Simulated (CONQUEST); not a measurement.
BP:

```
P B
1.0
     3.20885    0.00000    0.00000
     0.00000    3.20885    0.00000
     0.00000    0.00000    4.53800
P B
2 2
Direct
  0.00000 0.50000 0.25000
  0.50000 0.00000 0.75000
  0.00000 0.00000 0.00000
  0.50000 0.50000 0.50000
```

Base run:

- Program: CONQUEST 1.3
- Functional: PBE
- Potentials or basis: PseudoDojo NC PBE, DZP, grid cutoff 120 Ha
- k mesh: 8 × 8 × 6
- Occupations: fermi-dirac, width 0.05 eV
- Spin: no spin polarisation

Its results: band gap on the k mesh 1.23 eV; pressure 3.6 GPa.

**Question.** The run is repeated on the same cell with these changes: potentials or basis from PseudoDojo NC PBE, DZP, grid cutoff 120 Ha to PseudoDojo NC PBE, SZP, grid cutoff 120 Ha. What comes out?

**Answer.** Band gap on the k mesh 1.46 eV; pressure 10.8 GPa.

Caveats: the basis of atomic orbitals isn't converged, which shifts pressures, moduli and gaps; the box holds several primitive cells, so bands are folded and the points are those of the box's own zone (some runs); the atomic basis is small (some runs); the run breaks the cell's symmetry a little (some runs).

A k mesh can miss the band edges.

Of two timed runs behind this (PBE single point), the shorter needed 23 s of wall time and the longer 1.8 min, on one thread of Intel Xeon 6975P-C (Granite Rapids) or Intel Xeon Platinum 8259CL (Skylake/Cascade Lake). Launch command: `Conquest`. The hosts were shared with other jobs.
